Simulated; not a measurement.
## InGaAs₂: the gap under strain, fitted and tested

Plane-wave DFT, r2SCAN, scalar-relativistic PAW potentials, cutoff 500 eV, no spin-orbit coupling; no spin polarisation. InGaAs₂ in space group P-4m2, a structure that wasn't matched to a measured phase. Uniaxial strain along c; a, b and atoms relaxed (conventional cell); Kohn–Sham gaps sought over the whole zone.

```tsv
strain (%)	space group	gap (eV)
-3.0	P-4m2	0.397
-2.0	P-4m2	?
-1.0	P-4m2	0.336
+0.0	P-4m2	0.295
+1.0	P-4m2	0.254
+2.0	P-4m2	0.207
+3.0	P-4m2	0.156
```

Q: Fit the given gaps and predict the missing one.

A: Next to zero the slopes are -41 meV per % on the compressed side and -41 on the stretched side. No break shows at zero, so all given rows go into a parabola: E_g = 0.296 -0.0403 ε -0.00220 ε² eV (ε in %; scatter 1 meV). At -2.0 % this gives 0.368 eV; the run gave 0.371 eV, 3 meV away. The fit holds.

Cost: about 14 core-minutes for the runs cited, on Intel Xeon Platinum 8375C (Ice Lake) (shared hosts).